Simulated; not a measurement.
# Ta2C: substituted relatives

The structure type of Ta2C is kept and its elements are changed: Ta → Nb; Ta → Mo. Wanted are volume, gap and formation energy of each.

Method: DFT PBEsol, scalar-relativistic, plane waves, PAW.

2 further runs of the same task are left out: 2 set aside as unsound or not needed.

### 1 The starting structure

Symmetry: P-3m1, No. 164, trigonal system. Conventional cell: a = 3.095 Å, b = 3.095 Å, c = 4.921 Å, α = 90.00°, β = 90.00°, γ = 120.00°. Ta (site symmetry 3m) has 3 C at 2.18 Å as nearest neighbours. C (site symmetry -3m) has 6 Ta at 2.18 Å as nearest neighbours.

Structure file:

```
Ta C
1.0
     3.09530    0.00000    0.00000
    -1.54765    2.68061    0.00000
     0.00000    0.00000    4.92108
Ta C
2 1
Direct
  0.33333 0.66667 0.25288
  0.66667 0.33333 0.74712
  0.00000 0.00000 0.00000
```

It is the result of an earlier relaxation at this level (volume 13.61 Å³/atom; gap on the mesh: none (metal)).

### 2 Ta → Nb: the starting cell

Nb2C starts from the relaxed positions of Ta2C, with all lengths scaled by 0.980, a guess from tabulated radii.

### 3 A first look at the start (Nb2C)

input.yaml

```yaml
crystal:
  lattice:
    - [3.0346322058, 0.0, 0.0]
    - [-1.5173161029, 2.6280685814, 0.0]
    - [0.0, 0.0, 4.8246261718]
  atoms:
    - { symbol: Nb, position: [0.3333333333, 0.6666666667, 0.2528761941] }
    - { symbol: Nb, position: [0.6666666667, 0.3333333333, 0.7471238059] }
    - { symbol: C, position: [0.0, 0.0, 0.0] }
basis:
  ecutwfc: 420
kpoints:
  mp_grid: { grid: [6, 6, 4] }
hamiltonian:
  xc: pbesol
scf:
  occupations: { method: gaussian, width: 0.1 }
output:
  forces: true
  stress: true
  eigenvalues: true
```

Command:

```
$ dft run input.yaml --threads 1 --pin off --max-ram 2560MiB --backend cpu --events-out ev --progress --plain --runs-dir out
```

Log (excerpt; [...] marks lines left out):

```text
Warning: RAYON_NUM_THREADS=1 ignored (pool sized by the plan → 1); use --threads N
[...]
Pseudopotentials: kind: paw
Pseudopotential: Nb, paw, valence charge 13, recommended cutoff 420 eV (normal), Nb.paw
Pseudopotential: C, paw, valence charge 4, recommended cutoff 420 eV (normal), C.paw
Functional definition: PBEsol
[...]
Crystal: 3 atoms, lattice volume = 38.477 Å³
Basis set: ecut = 420 eV, 725 PW (Γ), exchange–correlation on 48×48×72 points (8 copies of the dense FFT grid, shifted against one another)
Bands: 19, of which v1, the nominal top of the filled ones, is band 15 counted from 1 (14 counted from 0)
Symmetry: 12 space group operations
Space group: P-3m1 (ITA 164), of the structure as read, at distance tolerance 3.4e-5 Å
[...]
Free energy (F): -9239.070639 eV
[...]
E sigma→0 (E₀):  -9239.066789 eV
Entropy (-TS):   -0.007699 eV (-2.566 meV/atom)
Fermi energy:    18.958877 eV
[...]
--- Forces (eV/Å), atoms counted from 1 ---
  atom   1  Nb    -0.00000000    -0.00000000     0.53369924
  atom   2  Nb     0.00000000     0.00000000    -0.53369924
  atom   3  C     -0.00000000    -0.00000000     0.00000000
[...]
--- Stress (GPa, compression-positive) ---
       20.687141       0.000000       0.000000
        0.000000      20.687141      -0.000000
        0.000000      -0.000000      20.271745
  P = ⅓ Tr σ = 20.5487 GPa (205.487 kbar)
--- Band table (eV; the first three rows and the last of 24) ---
  k-point 0: bands = ["-35.7339", "-35.5207", "-12.5416", "-11.4442", "-11.4442", "-11.2866", "-11.2866", "-11.2064", "6.9906", "12.6728", "15.2469", "15.2469", "17.1416", "18.6875", "19.1920", "19.1920", "19.7573", "19.7573", "21.0026"]
[...]
```

Wall time 1.1 s (1 thread of Arm Neoverse V2, shared host); peak memory 0.28 GiB.

From the probe: pressure 20.5 GPa, largest force 0.53 eV/Å, gap on this mesh none (metal). With stress or forces this large, a rough relaxation on a coarse mesh goes ahead of the careful one.

### 4 Coarse relaxation (Nb2C)

Changes to input.yaml since step 3:

```diff
@@ -21 +21,6 @@
   eigenvalues: true
+relax:
+  adjacent_minimum: "off"
+  f_tol: 0.05
+  max_steps: 60
+  cell: { stress_tol: 0.5 }
```

Command:

```
$ dft run input.yaml --threads 1 --pin off --max-ram 2560MiB --backend cpu --events-out ev --progress --plain --runs-dir out
```

Log:

```text
Warning: RAYON_NUM_THREADS=1 ignored (pool sized by the plan → 1); use --threads N
Engine: dft, aarch64-unknown-linux-gnu
[... 4 set-up lines as earlier in the session ...]
  exchange = pbesol_x
  correlation = pbesol_c
Crystal: 3 atoms, lattice volume = 38.477 Å³
Basis set: ecut = 420 eV, 725 PW (Γ), exchange–correlation on 48×48×72 points (8 copies of the dense FFT grid, shifted against one another)
Bands: 19, of which v1, the nominal top of the filled ones, is band 15 counted from 1 (14 counted from 0)
[... 2 set-up lines as earlier in the session ...]
k-points: 24 of 144
Non-local potential: Nb, projectors of the file, l = 0: 3, l = 1: 2, l = 2: 2, l = 3: 1
Non-local potential: C, projectors of the file, l = 0: 2, l = 1: 2, l = 2: 1
PAW form: soft (Blöchl's): semilocal exchange-correlation on the pseudo side does not see the compensation charge
PAW frozen core: Nb, regenerated for the run's functional, and the local potential with it (the file was generated under x = pbe(κ = 0.804, μ = 0.2195149727645171), c = pbe(β = 0.06672455060314922))
PAW frozen core: C, regenerated for the run's functional, and the local potential with it (the file was generated under x = pbe(κ = 0.804, μ = 0.2195149727645171), c = pbe(β = 0.06672455060314922))
PAW one-centre angular grid: Nb, 590 points (default); XC on 64 Gauss nodes
PAW one-centre angular grid: C, 110 points (default); XC on 64 Gauss nodes
Initial density: superposition of atomic densities (neutral atoms: chi_scale 0, normalization atom), corrected by the library's trained network
Initial wavefunctions: pseudopotential atomic-orbital guess
Functional: x = pbesol(κ = 0.804, μ = 0.12345679012345678), c = pbesol(β = 0.046)
SCF iter   1: F=—  HF=-9239.078742 eV  |F-HF|=—  |Δ(HF+E_count)|=         —  Δρ=7.73e-3  dr2=2.45e-2  ethr=1.77e-3  ⟨swp⟩=5.2  Hψ=2088  notcnv=0
preconditioner: auto → Kerker (q_TF=auto, 2.617 Å⁻¹)  [metal: Δε(μ)=0.070 eV  Ē_g=6.698 eV  σ=0.100 eV  W_gap=0.38  n_scr=10 (ndim 8)  ℏωp=22.4 eV  f_vac=0.000  D(μ)=1.25/eV (n_scr^D=8)]
SCF iter   2: F=—  HF=-9239.072968 eV  |F-HF|=—  |Δ(HF+E_count)|=   5.77e-3  Δρ=4.28e-3  dr2=7.69e-3  ethr=8.18e-5  ⟨swp⟩=1.0  Hψ=648  notcnv=0
SCF iter   3: F=—  HF=-9239.070665 eV  |F-HF|=—  |Δ(HF+E_count)|=   2.30e-3  Δρ=4.65e-4  dr2=1.11e-4  ethr=2.56e-5  ⟨swp⟩=2.5  Hψ=665  notcnv=0
SCF iter   4: F=—  HF=-9239.070642 eV  |F-HF|=—  |Δ(HF+E_count)|=   2.24e-5  Δρ=1.09e-4  dr2=2.71e-6  ethr=3.71e-7  ⟨swp⟩=2.0  Hψ=588  notcnv=0
SCF iter   5: F=—  HF=-9239.070639 eV  |F-HF|=—  |Δ(HF+E_count)|=   3.58e-6  Δρ=2.25e-5  dr2=2.34e-7  ethr=9.05e-9  ⟨swp⟩=2.0  Hψ=582  notcnv=0
SCF iter   6: F=-9239.070639 eV  HF=-9239.070639 eV  |F-HF|=3.84e-9  |Δ(HF+E_count)|=   4.27e-8  Δρ=5.53e-6  dr2=9.74e-9  ethr=3.33e-10  ⟨swp⟩=4.9  Hψ=1768  notcnv=0
SCF 1 converged in 6 iterations: F = -9239.070639 eV  dr2 = 9.74e-9
relax step   1: F+E_penalty+E_count = -9239.07063881 eV  Δ(F+E_penalty+E_count) = +0.000e0 eV  max|allowed force component| = 5.337e-1 eV/Å  Δτ_max = 0.0000 Å  P = +20.549 GPa  Ω = 38.477 Å³  (6 SCF iters, dr2 threshold 1.00e-7 eV, accepted)
Crystal: 3 atoms, lattice volume = 43.813 Å³
Basis set: ecut = 420 eV, 845 PW (Γ), exchange–correlation on 48×48×72 points (8 copies of the dense FFT grid, shifted against one another)
Initial density: handed on by an earlier stage of this run
Initial wavefunctions: those handed on with the density
iter 1 solved again at ethr=3.13e-4 eV; its pass at ethr=3.10e-3 eV (dr2=9.40e-2 eV) is discarded
SCF iter   1: F=—  HF=-9239.101504 eV  |F-HF|=—  |Δ(HF+E_count)|=         —  Δρ=1.54e-2  dr2=9.44e-2  ethr=3.13e-4  ⟨swp⟩=1.0  Hψ=2857  notcnv=0
preconditioner: auto → Kerker (q_TF=auto, 2.561 Å⁻¹)  [metal: Δε(μ)=0.012 eV  Ē_g=6.077 eV  σ=0.100 eV  W_gap=0.07  n_scr=10 (ndim 8)  ℏωp=21.0 eV  f_vac=0.000  D(μ)=2.16/eV (n_scr^D=22)]
SCF iter   2: F=—  HF=-9239.086948 eV  |F-HF|=—  |Δ(HF+E_count)|=   1.46e-2  Δρ=7.83e-3  dr2=2.13e-2  ethr=3.13e-4  ⟨swp⟩=2.0  Hψ=552  notcnv=0
SCF iter   3: F=—  HF=-9239.084239 eV  |F-HF|=—  |Δ(HF+E_count)|=   2.71e-3  Δρ=1.57e-3  dr2=1.25e-3  ethr=7.09e-5  ⟨swp⟩=2.0  Hψ=575  notcnv=0
SCF iter   4: F=—  HF=-9239.084119 eV  |F-HF|=—  |Δ(HF+E_count)|=   1.20e-4  Δρ=2.25e-4  dr2=3.96e-5  ethr=4.17e-6  ⟨swp⟩=2.2  Hψ=567  notcnv=0
SCF iter   5: F=—  HF=-9239.084115 eV  |F-HF|=—  |Δ(HF+E_count)|=   3.82e-6  Δρ=5.80e-5  dr2=2.26e-6  ethr=1.32e-7  ⟨swp⟩=2.0  Hψ=615  notcnv=0
SCF iter   6: F=-9239.084114 eV  HF=-9239.084114 eV  |F-HF|=3.34e-8  |Δ(HF+E_count)|=   4.77e-7  Δρ=1.19e-5  dr2=7.37e-8  ethr=1.00e-9  ⟨swp⟩=5.9  Hψ=2085  notcnv=0
SCF 2 converged in 6 iterations: F = -9239.084114 eV  dr2 = 7.37e-8
relax step   2: F+E_penalty+E_count = -9239.08411440 eV  Δ(F+E_penalty+E_count) = -1.348e-2 eV  max|allowed force component| = 9.639e-1 eV/Å  Δτ_max = 0.0682 Å  P = -8.848 GPa  Ω = 43.813 Å³  energy of the carried Pulay correction = -4.696e-3 eV  (6 SCF iters, dr2 threshold 3.00e-7 eV, accepted)
Crystal: 3 atoms, lattice volume = 41.513 Å³
Basis set: ecut = 420 eV, 809 PW (Γ), exchange–correlation on 48×48×72 points (8 copies of the dense FFT grid, shifted against one another)
iter 1 solved again at ethr=4.30e-5 eV; its pass at ethr=3.10e-3 eV (dr2=1.29e-2 eV) is discarded
SCF iter   1: F=—  HF=-9239.224999 eV  |F-HF|=—  |Δ(HF+E_count)|=         —  Δρ=6.57e-3  dr2=1.30e-2  ethr=4.30e-5  ⟨swp⟩=1.1  Hψ=2964  notcnv=0
preconditioner: auto → Kerker (q_TF=auto, 2.585 Å⁻¹)  [metal: Δε(μ)=0.106 eV  Ē_g=6.347 eV  σ=0.100 eV  W_gap=0.50  n_scr=10 (ndim 8)  ℏωp=21.6 eV  f_vac=0.000  D(μ)=1.20/eV (n_scr^D=2)]
SCF iter   2: F=—  HF=-9239.223658 eV  |F-HF|=—  |Δ(HF+E_count)|=   1.34e-3  Δρ=3.83e-3  dr2=5.07e-3  ethr=4.30e-5  ⟨swp⟩=1.0  Hψ=457  notcnv=0
SCF iter   3: F=—  HF=-9239.222837 eV  |F-HF|=—  |Δ(HF+E_count)|=   8.20e-4  Δρ=4.90e-4  dr2=1.94e-4  ethr=1.69e-5  ⟨swp⟩=2.1  Hψ=537  notcnv=0
SCF iter   4: F=—  HF=-9239.222790 eV  |F-HF|=—  |Δ(HF+E_count)|=   4.71e-5  Δρ=1.47e-4  dr2=1.08e-5  ethr=6.47e-7  ⟨swp⟩=2.0  Hψ=592  notcnv=0
SCF iter   5: F=—  HF=-9239.222788 eV  |F-HF|=—  |Δ(HF+E_count)|=   2.46e-6  Δρ=2.67e-5  dr2=3.68e-7  ethr=3.61e-8  ⟨swp⟩=2.0  Hψ=567  notcnv=0
SCF iter   6: F=-9239.222788 eV  HF=-9239.222788 eV  |F-HF|=3.87e-9  |Δ(HF+E_count)|=   9.17e-8  Δρ=4.52e-6  dr2=1.01e-8  ethr=1.00e-9  ⟨swp⟩=5.0  Hψ=1948  notcnv=0
SCF 3 converged in 6 iterations: F = -9239.222788 eV  dr2 = 1.01e-8
relax step   3: F+E_penalty+E_count = -9239.22278767 eV  Δ(F+E_penalty+E_count) = -1.387e-1 eV  max|allowed force component| = 5.612e-1 eV/Å  Δτ_max = 0.0430 Å  P = +0.136 GPa  Ω = 41.513 Å³  energy of the carried Pulay correction = -2.748e-3 eV  (6 SCF iters, dr2 threshold 3.00e-7 eV, accepted)
Crystal: 3 atoms, lattice volume = 41.390 Å³
iter 1 solved again at ethr=5.34e-5 eV; its pass at ethr=3.10e-3 eV (dr2=1.60e-2 eV) is discarded
SCF iter   1: F=—  HF=-9239.237881 eV  |F-HF|=—  |Δ(HF+E_count)|=         —  Δρ=4.44e-3  dr2=1.59e-2  ethr=5.34e-5  ⟨swp⟩=1.2  Hψ=2664  notcnv=0
preconditioner: auto → Kerker (q_TF=auto, 2.586 Å⁻¹)  [metal: Δε(μ)=0.111 eV  Ē_g=6.291 eV  σ=0.100 eV  W_gap=0.45  n_scr=10 (ndim 8)  ℏωp=21.6 eV  f_vac=0.000  D(μ)=0.76/eV (n_scr^D=2)]
SCF iter   2: F=—  HF=-9239.235795 eV  |F-HF|=—  |Δ(HF+E_count)|=   2.09e-3  Δρ=2.20e-3  dr2=4.53e-3  ethr=5.30e-5  ⟨swp⟩=1.8  Hψ=486  notcnv=0
SCF iter   3: F=—  HF=-9239.234841 eV  |F-HF|=—  |Δ(HF+E_count)|=   9.55e-4  Δρ=4.68e-4  dr2=2.98e-4  ethr=1.51e-5  ⟨swp⟩=2.0  Hψ=564  notcnv=0
SCF iter   4: F=—  HF=-9239.234756 eV  |F-HF|=—  |Δ(HF+E_count)|=   8.44e-5  Δρ=1.11e-4  dr2=4.45e-6  ethr=9.94e-7  ⟨swp⟩=2.0  Hψ=587  notcnv=0
iter 5 did not close the SCF: its close was put off for the readings that it lacked (scf_convergence_deferred on its scf_iter line)
SCF iter   5: F=-9239.234755 eV  HF=-9239.234755 eV  |F-HF|=1.09e-7  |Δ(HF+E_count)|=   1.38e-6  Δρ=1.94e-5  dr2=2.09e-7  ethr=1.48e-8  ⟨swp⟩=2.0  Hψ=615  notcnv=0
SCF iter   6: F=-9239.234755 eV  HF=-9239.234755 eV  |F-HF|=2.10e-9  |Δ(HF+E_count)|=   6.09e-8  Δρ=3.29e-6  dr2=4.70e-9  ethr=6.97e-10  ⟨swp⟩=2.6  Hψ=1524  notcnv=0
SCF 4 converged in 6 iterations: F = -9239.234755 eV  dr2 = 4.70e-9
relax step   4: F+E_penalty+E_count = -9239.23475468 eV  Δ(F+E_penalty+E_count) = -1.197e-2 eV  max|allowed force component| = 7.441e-2 eV/Å  Δτ_max = 0.0216 Å  P = -0.808 GPa  Ω = 41.390 Å³  energy of the carried Pulay correction = -2.640e-3 eV  (6 SCF iters, dr2 threshold 3.00e-7 eV, accepted)
Crystal: 3 atoms, lattice volume = 41.266 Å³
iter 1 solved again at ethr=1.98e-6 eV; its pass at ethr=3.10e-3 eV (dr2=5.93e-4 eV) is discarded
SCF iter   1: F=—  HF=-9239.235500 eV  |F-HF|=—  |Δ(HF+E_count)|=         —  Δρ=7.86e-4  dr2=5.19e-4  ethr=1.98e-6  ⟨swp⟩=2.0  Hψ=2670  notcnv=0
preconditioner: auto → Kerker (q_TF=auto, 2.587 Å⁻¹)  [metal: Δε(μ)=0.084 eV  Ē_g=6.335 eV  σ=0.100 eV  W_gap=0.41  n_scr=10 (ndim 8)  ℏωp=21.6 eV  f_vac=0.000  D(μ)=0.95/eV (n_scr^D=2)]
SCF iter   2: F=—  HF=-9239.235422 eV  |F-HF|=—  |Δ(HF+E_count)|=   7.87e-5  Δρ=3.41e-4  dr2=1.21e-4  ethr=1.73e-6  ⟨swp⟩=2.0  Hψ=533  notcnv=0
SCF iter   3: F=—  HF=-9239.235393 eV  |F-HF|=—  |Δ(HF+E_count)|=   2.88e-5  Δρ=6.87e-5  dr2=6.56e-6  ethr=4.05e-7  ⟨swp⟩=2.0  Hψ=555  notcnv=0
iter 4 did not close the SCF: its close was put off for the readings that it lacked (scf_convergence_deferred on its scf_iter line)
SCF iter   4: F=-9239.235391 eV  HF=-9239.235391 eV  |F-HF|=1.05e-7  |Δ(HF+E_count)|=   1.99e-6  Δρ=1.80e-5  dr2=1.58e-7  ethr=2.19e-8  ⟨swp⟩=2.0  Hψ=603  notcnv=0
iter 5 did not close the SCF: its close was put off for the readings that it lacked (scf_convergence_deferred on its scf_iter line)
SCF iter   5: F=-9239.235391 eV  HF=-9239.235391 eV  |F-HF|=2.40e-9  |Δ(HF+E_count)|=   5.95e-8  Δρ=3.38e-6  dr2=5.10e-9  ethr=5.27e-10  ⟨swp⟩=2.0  Hψ=615  notcnv=0
SCF iter   6: F=-9239.235391 eV  HF=-9239.235391 eV  |F-HF|=8.73e-11  |Δ(HF+E_count)|=   1.63e-9  Δρ=6.51e-7  dr2=1.89e-10  ethr=1.70e-11  ⟨swp⟩=1.9  Hψ=1295  notcnv=0
SCF 5 converged in 6 iterations: F = -9239.235391 eV  dr2 = 1.89e-10
relax step   5: F+E_penalty+E_count = -9239.23539085 eV  Δ(F+E_penalty+E_count) = -6.362e-4 eV  max|allowed force component| = 5.166e-3 eV/Å  Δτ_max = 0.0012 Å  P = +0.063 GPa  Ω = 41.266 Å³  energy of the carried Pulay correction = -2.532e-3 eV  (6 SCF iters, dr2 threshold 3.00e-7 eV, accepted)
Initial wavefunctions: pseudopotential atomic-orbital guess (no wavefunctions were taken with the density)
iter 1 solved again at ethr=2.14e-7 eV; its pass at ethr=3.10e-3 eV (dr2=6.43e-5 eV) is discarded
SCF iter   1: F=—  HF=-9239.238599 eV  |F-HF|=—  |Δ(HF+E_count)|=         —  Δρ=2.44e-4  dr2=4.55e-6  ethr=2.14e-7  ⟨swp⟩=3.0  Hψ=3104  notcnv=0
preconditioner: auto → Kerker (q_TF=auto, 2.587 Å⁻¹)  [metal: Δε(μ)=0.084 eV  Ē_g=6.331 eV  σ=0.100 eV  W_gap=0.41  n_scr=10 (ndim 8)  ℏωp=21.6 eV  f_vac=0.000  D(μ)=0.94/eV (n_scr^D=2)]
SCF iter   2: F=—  HF=-9239.238596 eV  |F-HF|=—  |Δ(HF+E_count)|=   2.99e-6  Δρ=1.28e-4  dr2=9.92e-7  ethr=1.52e-8  ⟨swp⟩=2.0  Hψ=546  notcnv=0
SCF iter   3: F=—  HF=-9239.238597 eV  |F-HF|=—  |Δ(HF+E_count)|=   9.04e-7  Δρ=1.20e-5  dr2=1.77e-8  ethr=3.31e-9  ⟨swp⟩=2.0  Hψ=554  notcnv=0
iter 4 did not close the SCF: its close was put off for the readings that it lacked (scf_convergence_deferred on its scf_iter line)
SCF iter   4: F=-9239.238597 eV  HF=-9239.238597 eV  |F-HF|=8.19e-11  |Δ(HF+E_count)|=   4.92e-9  Δρ=6.75e-7  dr2=1.33e-10  ethr=5.90e-11  ⟨swp⟩=2.0  Hψ=595  notcnv=0
iter 5 did not close the SCF: its close was put off for the readings that it lacked (scf_convergence_deferred on its scf_iter line)
SCF iter   5: F=-9239.238597 eV  HF=-9239.238597 eV  |F-HF|=5.46e-12  |Δ(HF+E_count)|=  3.46e-11  Δρ=1.15e-7  dr2=7.65e-12  ethr=1.00e-12  ⟨swp⟩=2.0  Hψ=610  notcnv=0
SCF iter   6: F=-9239.238597 eV  HF=-9239.238597 eV  |F-HF|=0.00e0  |Δ(HF+E_count)|=  1.82e-12  Δρ=1.73e-8  dr2=1.74e-13  ethr=1.00e-12  ⟨swp⟩=1.4  Hψ=1021  notcnv=0
SCF 6 converged in 6 iterations: F = -9239.238597 eV  dr2 = 1.74e-13
relax step   6: F+E_penalty+E_count = -9239.23859651 eV  Δ(F+E_penalty+E_count) = -3.206e-3 eV  max|allowed force component| = 5.751e-3 eV/Å  Δτ_max = 0.0000 Å  P = +0.147 GPa  Ω = 41.266 Å³  stress off target by 3.03e-1 GPa  SCF on the basis re-selected at this cell (its energy is not comparable with the rows above)  (6 SCF iters)
basis re-selected at this cell: Δ(F+E_penalty+E_count) = -3.206e-3 eV, ΔP = +0.085 GPa vs the last step (what re-selecting the basis moved, of the pressure what is left beyond the Pulay correction that the steps carried, after the strain that the cell walked since its last selection, with what the two solves' SCF thresholds leave and, on support functions, any second-order correction that the steps lacked; it is no measure of the basis error at this ecutwfc). This SCF's stress stands 3.03e-1 GPa from its target on what of the cell is left free (relax.cell.stress_tol is 5.00e-1 GPa) and its largest allowed force component is 5.75e-3 eV/Å (relax.f_tol is 5.00e-2 eV/Å): within both
SCF converged after 6 iterations
Free energy (F): -9239.238597 eV
Harris-Foulkes:  -9239.238597 eV  (|F-HF|=0.00e0)
Internal energy: -9239.233893 eV  (E = F + TS)
E sigma→0 (E₀):  -9239.236245 eV
Entropy (-TS):   -0.004704 eV (-1.568 meV/atom)
Fermi energy:    17.462894 eV
--- Per-component energies (eV) ---
  E_band       = -121.361417
  E_kinetic    = 878.783120
  E_local      = -1477.858424  (includes V_loc(G=0)·N_el)
  E_nonlocal   = 265.931201
  E_hartree    = 460.258345
  E_xc         = -398.300366
  E_vxc        = -486.460013  (∫ρ·V_xc dr)
  E_paw        = -6129.244779  (= ΣΔE_a)
  E_vpaw       = -222.274012  (= ΣTr[D̂ρ^β])
  E_aug_tail   = 0.000013  (compensation charges beyond the density's cutoff)
  E_ewald      = -2839.201520
  E_core_change = 0.398518  (= ΣΔE_core)
  E_smearing   = -0.004704  (= −TS)
  E_closure    = 0.000000  (closes the sum)
  Σ components = -9239.238597   (vs F -9239.238597, Δ=0.00e0)
--- Forces (eV/Å), atoms counted from 1 ---
  atom   1  Nb     0.00000000     0.00000000    -0.00575101
  atom   2  Nb    -0.00000000    -0.00000000     0.00575101
  atom   3  C      0.00000000    -0.00000000     0.00000000
  max |Σ_I F_I| component: 3.70e-17 eV/Å
--- Stress (GPa, compression-positive) ---
        0.069459       0.000000      -0.000000
        0.000000       0.069459       0.000000
       -0.000000       0.000000       0.303313
  P = ⅓ Tr σ = 0.1474 GPa (1.474 kbar)
--- Band table (eV; the first three rows and the last of 24) ---
  k-point 0: bands = ["-37.3247", "-37.1666", "-13.9513", "-13.0991", "-13.0991", "-12.9713", "-12.9713", "-12.8935", "5.7200", "11.5534", "14.0218", "14.0218", "15.5384", "17.2950", "17.7400", "17.7400", "18.2511", "18.2511", "19.4317"]
  k-point 1: bands = ["-37.3019", "-37.1901", "-13.8071", "-13.0807", "-13.0807", "-13.0562", "-12.9899", "-12.9899", "5.8997", "11.3780", "13.8942", "13.8942", "15.6213", "16.8467", "17.3422", "17.3422", "18.8417", "18.8417", "20.0334"]
  k-point 2: bands = ["-37.2485", "-37.2441", "-13.4946", "-13.3872", "-13.0415", "-13.0415", "-13.0294", "-13.0294", "6.0940", "11.1733", "13.7829", "13.7829", "15.8481", "16.3820", "17.0479", "17.0479", "19.8375", "19.8375", "20.2937"]
  k-point 23: bands = ["-37.1493", "-37.1493", "-13.7193", "-13.7193", "-13.5876", "-13.5242", "-13.0667", "-13.0667", "6.9258", "12.4000", "12.4000", "13.7009", "16.0087", "16.6142", "16.6142", "18.4461", "19.5570", "19.5570", "22.0122"]
--- Relaxed structure (5 steps of the walk, 5 accepted, 1 SCFs on fresh bases) ---
  F+E_penalty+E_count = -9239.23859651 eV   max|allowed force component| = 5.751e-3 eV/Å   (the final SCF, on the basis selected at the relaxed cell)
  cell:  # Å, volume = 41.2661 Å³
    - [3.106596888361912, 4.154852858956674e-33, -4.616503176618527e-34]
    - [-1.553298444180956, 2.690391824639106, 9.226345470938132e-33]
    - [0.0, 1.614705874796563e-32, 4.937334663805076]
  atoms:
    - { symbol: Nb, position: [0.3333333333333333, 0.6666666666666666, 0.2518747905268731] }
    - { symbol: Nb, position: [0.6666666666666665, 0.3333333333333333, 0.748125209473127] }
    - { symbol: C, position: [-7.2097965137652775e-34, -3.867718800814635e-35, -4.118046071574423e-84] }
```

It took 7.2 s on 1 thread of Arm Neoverse V2, shared host; peak memory 0.3 GiB.

Step by step:

| step | E - E(step 1) (eV/cell) | largest force component (eV/Å) | pressure (GPa) | volume (Å³) |
| --- | --- | --- | --- | --- |
| 1 | 0.0000 | 0.5337 | 20.55 | 38.48 |
| 2 | -0.0135 | 0.9639 | -8.85 | 43.81 |
| 3 | -0.1521 | 0.5612 | 0.14 | 41.51 |
| 4 | -0.1641 | 0.0744 | -0.81 | 41.39 |
| 5 | -0.1648 | 0.0052 | 0.06 | 41.27 |
| 6 | -0.1680 | 0.0058 | 0.15 | 41.27 |

Step 1 is the start. Step 6 repeats the geometry before it on a plane-wave basis chosen anew for that cell, so its energy need not be comparable with the rows above.

|  | before | after | change |
| --- | --- | --- | --- |
| a (Å) | 3.035 | 3.107 | +2.4 % |
| b (Å) | 3.035 | 3.107 | +2.4 % |
| c (Å) | 4.825 | 4.937 | +2.3 % |
| volume (Å³/atom) | 12.83 | 13.76 | +7.2 % |
| shortest distance (Å) | 2.135 | 2.183 | +2.2 % |
| space group (0.01 Å) | P-3m1 | P-3m1 | same |

Forces and stress were held to the start's 12 operations: a distortion of lower symmetry was not tested.

(Part 1 of 4 ends here.)
